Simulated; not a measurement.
# GeS (Pnma): cell relaxations under several functionals from a Python script

The task is cell relaxations under several functionals, for GeS (Pnma).

All numbers are computed with an electronic-structure code, driven from Python. The levels of theory stand in the script.

## 1. Starting point

Symmetry: Pnma, No. 62, orthorhombic system. Conventional cell: a = 10.481 Å, b = 3.646 Å, c = 4.299 Å, α = 90.00°, β = 90.00°, γ = 90.00°. Around Ge (site symmetry m) lie 3 S at 2.44 to 2.45 Å. S (site symmetry m) is surrounded by 3 Ge at 2.44 to 2.45 Å.

ges.vasp, read by the script:

```text
GeS
1.0
  10.48100000    0.00000000    0.00000000
   0.00000000    3.64600000    0.00000000
   0.00000000    0.00000000    4.29900000
Ge S
4 4
Direct
   0.12210000    0.25000000    0.12770000
   0.37790000    0.75000000    0.62770000
   0.62210000    0.25000000    0.37230000
   0.87790000    0.75000000    0.87230000
   0.84950000    0.25000000    0.50230000
   0.65050000    0.75000000    0.00230000
   0.34950000    0.25000000    0.99770000
   0.15050000    0.75000000    0.49770000
```

## 2. The script

The input, ges_lattice.py:

```python
'''How the lattice of GeS depends on the functional.'''

import dft
from ase.io import read
import numpy as np

def edges_and_angles(cell):
    cell = np.asarray(cell)
    a, b, c = np.linalg.norm(cell, axis=1)
    cosines = cell[1] @ cell[2] / (b * c), cell[0] @ cell[2] / (a * c), cell[0] @ cell[1] / (a * b)
    return (a, b, c, *np.degrees(np.arccos(cosines)))


def main() -> None:
    atoms = read('ges.vasp', format='vasp')
    cell = dft.Crystal.from_ase(atoms)

    model = (
        cell.calculation()
        .kpoints(2, 5, 4)
        .occupations('Fixed')
        .relax(cell=True, force_tolerance=0.005)
    )

    levels = [('pbe', 'none'), ('pbe', 'd4'), ('lda', 'none')]
    print('level            a       b       c    alpha   beta  gamma  V/atom  steps')
    for name, dispersion in levels:
        seen = []
        run = model.functional(name, dispersion=dispersion).session().plan()
        outcome = run.execute(on_event=lambda e: seen.append(e) if e['event'] == 'relax_step' else None)
        cell = outcome.lattice.cell_ang
        label = name if dispersion == 'none' else f'{name}+{dispersion}'
        print('{:13s} {:7.4f} {:7.4f} {:7.4f} {:6.2f} {:6.2f} {:6.2f}'.format(label, *edges_and_angles(cell)), f'{abs(np.linalg.det(cell)) / len(outcome.lattice.sites):7.3f} {len(seen):5d}')


if __name__ == '__main__':
    main()
```

## 3. The calls as engine input

The package turns the script's settings into the engine's input (first run):

```yaml
crystal:
  lattice:
    - [10.481, 0.0, 0.0]
    - [0.0, 3.646, 0.0]
    - [0.0, 0.0, 4.299]
  atoms:
    - { symbol: Ge, position: [0.12210000000000001, 0.25, 0.1277] }
    - { symbol: Ge, position: [0.3779, 0.7499999999999999, 0.6277] }
    - { symbol: Ge, position: [0.6221, 0.25, 0.3723] }
    - { symbol: Ge, position: [0.8779, 0.7499999999999999, 0.8723] }
    - { symbol: S, position: [0.8495, 0.25, 0.5023] }
    - { symbol: S, position: [0.6505, 0.7499999999999999, 0.0023] }
    - { symbol: S, position: [0.3495, 0.25, 0.9976999999999999] }
    - { symbol: S, position: [0.1505, 0.7499999999999999, 0.4977] }
kpoints:
  mp_grid:
    grid: [2, 5, 4]
hamiltonian:
  xc: pbe
  dispersion: none
scf:
  occupations:
    method: fixed
relax:
  f_tol: 0.005
  cell: {}
```

## 4. Launch

Launch:

```bash
> python ges_lattice.py
```

What it wrote:

```text
level            a       b       c    alpha   beta  gamma  V/atom  steps
DeckWarning: basis.ecutwfc = 420 eV, auto-derived from the records' recommended cutoffs: set by Ge (normal level)
pbe           10.8612  3.6925  4.3910  90.00  90.00  90.00  22.013     8
RunWarning: dispersion: an atom stands within reach of a switch of its C6 between two reference coordination numbers of its element: through that C6 alone, e_disp changes by 0.025 eV or more while the distances to its neighbours run over a stretch of 0.05 Å that contains this geometry (sites counted from 0 in the run's list of atoms or, in a supercell that it derives, in that cell's: here a list of 8) — site 0 (Ge): coordination number 2.992 (about 2.75 to 3.23 with every neighbour 0.05 Å farther or nearer), switch near 3.251 between the references 2.784 (weight 0.95) and 3.718 (weight 0.05), e_disp changing by some 0.04 eV; site 1 (Ge): coordination number 2.992 (about 2.75 to 3.23 with [...]
pbe+d4        10.4308  3.6908  4.1518  90.00  90.00  90.00  19.979     9
lda           10.2662  3.6671  4.0367  90.00  90.00  90.00  18.996     9
```

(Warnings from the package without file and line, shortened.)

Wall time 2.7 min (1 thread of Arm Neoverse V2, shared host); peak memory 0.58 GiB.

## 5. Inputs of later runs

The engine's inputs for the other runs:

Run 2, against run 1:

```diff
@@ -20 +20 @@
-  dispersion: none
+  dispersion: d4
```

Run 3, against run 1:

```diff
@@ -19 +19 @@
-  xc: pbe
+  xc: lda
```

Lines on the test bed's own set-up are left out of the output.

## 6. The engine's runs

One row for each of the 3 runs:

```
run  functional  dispersion  energy (eV/atom)  final volume (Å³/atom)  pressure (GPa)  gap on the mesh (eV)  SCF cycles in all  CPU time (s)
  1         pbe        none        -2598.7905                   22.01           -0.01                  1.20                 51            51
  2         pbe          d4        -2599.1704                   19.98            0.00                  1.05                 56            59
  3         lda        none        -2542.9277                   19.00           -0.03                  0.82                 55            53
```

Totals under unlike functionals or potentials can't be compared directly.

## 7. How the relaxation of run 1 went

Step by step:

| step | E - E(step 1) (eV/cell) | largest force component (eV/Å) | pressure (GPa) | volume (Å³) |
| --- | --- | --- | --- | --- |
| 1 | 0.0000 | 0.1096 | 2.45 | 164.28 |
| 2 | -0.0483 | 0.1345 | -0.20 | 180.54 |
| 3 | -0.0624 | 0.0464 | -0.06 | 177.22 |
| 4 | -0.0636 | 0.0201 | 0.13 | 175.72 |
| 5 | -0.0647 | 0.0147 | 0.06 | 176.18 |
| 6 | -0.0650 | 0.0034 | -0.01 | 176.21 |
| 7 | -0.0650 | 0.0018 | -0.01 | 176.10 |
| 8 | -0.0667 | 0.0020 | -0.01 | 176.10 |

Step 1 is the start. Step 8 repeats the geometry before it on a plane-wave basis chosen anew for that cell, so its energy need not be comparable with the rows above.

|  | before | after | change |
| --- | --- | --- | --- |
| a (Å) | 10.481 | 10.861 | +3.6 % |
| b (Å) | 3.646 | 3.693 | +1.3 % |
| c (Å) | 4.299 | 4.391 | +2.1 % |
| volume (Å³/atom) | 20.54 | 22.01 | +7.2 % |
| shortest distance (Å) | 2.438 | 2.453 | +0.6 % |
| space group (0.01 Å) | Pnma | Pnma | same |

Forces and stress were held to the start's 8 operations: a distortion of lower symmetry was not tested.

## 8. Path of the relaxation of run 3

Relaxation path:

| step | E - E(step 1) (eV/cell) | largest force component (eV/Å) | pressure (GPa) | volume (Å³) |
| --- | --- | --- | --- | --- |
| 1 | 0.0000 | 0.0748 | -2.64 | 164.28 |
| 2 | -0.0547 | 0.0685 | 1.99 | 146.47 |
| 3 | -0.1084 | 0.0408 | -0.23 | 153.82 |
| 4 | -0.1082 | 0.0853 | 0.01 | 151.69 |
| 5 | -0.1164 | 0.0326 | 0.05 | 152.23 |
| 6 | -0.1168 | 0.0468 | -0.10 | 152.20 |
| 7 | -0.1188 | 0.0095 | 0.05 | 151.95 |
| 8 | -0.1189 | 0.0037 | -0.04 | 151.97 |
| 9 | -0.1170 | 0.0036 | -0.03 | 151.97 |

Step 1 is the start. Step 9 repeats the geometry before it on a plane-wave basis chosen anew for that cell, so its energy need not be comparable with the rows above. Step 4 was tried and not accepted.

|  | before | after | change |
| --- | --- | --- | --- |
| a (Å) | 10.481 | 10.266 | -2.0 % |
| b (Å) | 3.646 | 3.667 | +0.6 % |
| c (Å) | 4.299 | 4.037 | -6.1 % |
| volume (Å³/atom) | 20.54 | 19.00 | -7.5 % |
| shortest distance (Å) | 2.438 | 2.419 | -0.8 % |
| space group (0.01 Å) | Pnma | Pnma | same |

The run keeps the 8 symmetry operations of the start, so it could not have lowered the symmetry.

## 9. Summary of results

| quantity | value |
| --- | --- |
| runs compared | 3 |
| relaxed volume | 19.00 (lda) to 22.01 Å³/atom (pbe) |
| gap on the mesh | 0.82 (run 3) to 1.20 eV (run 1) |

What this shows: From smallest to largest: LDA (19.00 Å³ an atom, -7.5 % against the start), PBE+D4 (19.98 Å³ an atom, -2.7 % against the start) and PBE (22.01 Å³ an atom, +7.2 % against the start). The spread is 15.9 % in volume. In run 1, over 6 moves the cell grew by 7.2 % in volume, and the space group stayed Pnma. In run 3, the volume shrank by 7.5 % over 6 moves, and the space group stayed Pnma.
